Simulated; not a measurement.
TiNi: levels along high-symmetry lines

```
CELL_PARAMETERS angstrom
2.98807 0.00000 0.00000
0.00000 2.98807 0.00000
0.00000 0.00000 2.98807
ATOMIC_POSITIONS crystal
Ti 0.50000 0.50000 0.50000
Ni 0.00000 0.00000 0.00000
```

Atom numbers follow the list: Ti1, Ni2.

Structure from Materials Project entry mp-571 (possibly hypothetical), not relaxed further.

Spin polarisation is left out, and whether a magnetic state lies lower isn't shown here.

These are results of DFT, PBE, all-electron LAPW, Dirac equation with spin-orbit coupling, not measurements.

Numerical set-up: a Γ-centred 14×14×14 k mesh, Fermi–Dirac smearing of 0.05 eV, basis error target 1 meV/atom, no spin polarisation.

Points in fractions of the reciprocal vectors of this cell: Γ (0, 0, 0), X (0, 0.5, 0), M (0.5, 0.5, 0), R (0.5, 0.5, 0.5). The path joins them by straight lines in the order Γ–X–M–Γ–R–X–R–M; legs that retrace an earlier one aren't tabulated. Energies are in eV from the Fermi level.

Q: List the levels at Γ between -5 and 1.5 eV.

A: -3.90 (×4), -2.02 (×4), -1.89 (×2), 0.47 (×4).

Q: List the levels at X between -5 and 1.5 eV.

A: -4.33 (×2), -3.84 (×2), -2.76 (×2), -2.14 (×2), -2.04 (×2), -1.65 (×2), -0.74 (×2), -0.59 (×2), 0.62 (×2), 0.65 (×2).

Q: List the levels at R between -5 and 1.5 eV.

A: -2.86 (×4), -2.76 (×2), -2.20 (×2), -2.15 (×4), -1.23 (×4).

Q: What is the band gap?

A: none: bands cross the Fermi level, a metal.

Time and hardware: the run behind this (2 atoms in its input) needed 3.6 min on one thread (processor not recorded). Command: `dft run input.yaml --threads 1 --pin off --max-ram 2048MiB --backend cpu --events-out ev --progress --plain --runs-dir out`. The program was a development build.
